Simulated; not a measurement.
SrAlSi:

```
Sr Si Al
1.0
     4.24978    0.00000    0.00000
    -2.12489    3.68042    0.00000
     0.00000    0.00000    4.77950
Sr Si Al
1 1 1
Cartesian
  0.0000 0.0000 0.0000
  0.0000 2.4536 2.3897
  2.1249 1.2268 2.3897
```

Measurements of this composition are mostly on another form, of space group No. 191.

Base run:

```yaml
Program: an electronic-structure code
Functional: PBE
Potentials_or_basis: built-in PAW
Cutoff: "420 eV (not typed: the program's choice for these potentials)"
k_mesh: 7 × 7 × 6
Occupations: gaussian, width 0.1 eV
Spin: no spin polarisation
```

Its results: band gap on the k mesh none (metal or under the smearing width); pressure 0.3 GPa.

Q: The run is repeated on the same cell with these changes: functional from PBE to RPBE; occupations from gaussian, width 0.1 eV to gaussian, width 0.05 eV. What comes out?

A: Band gap on the k mesh none (metal or under the smearing width); pressure 1.8 GPa.

Caveats: the PAW data sets come from PBE, with cores solved anew for the run's functional, which leaves a small shift of forces and pressure (some runs).

Wall time of the runs with 3 atoms in the input: PBE single point, 1.9 s; RPBE single point, 2 s. They ran on 2 threads of Arm Neoverse V2. Each time covers all that its run computed. The hosts were shared with other jobs. The program was a development build.
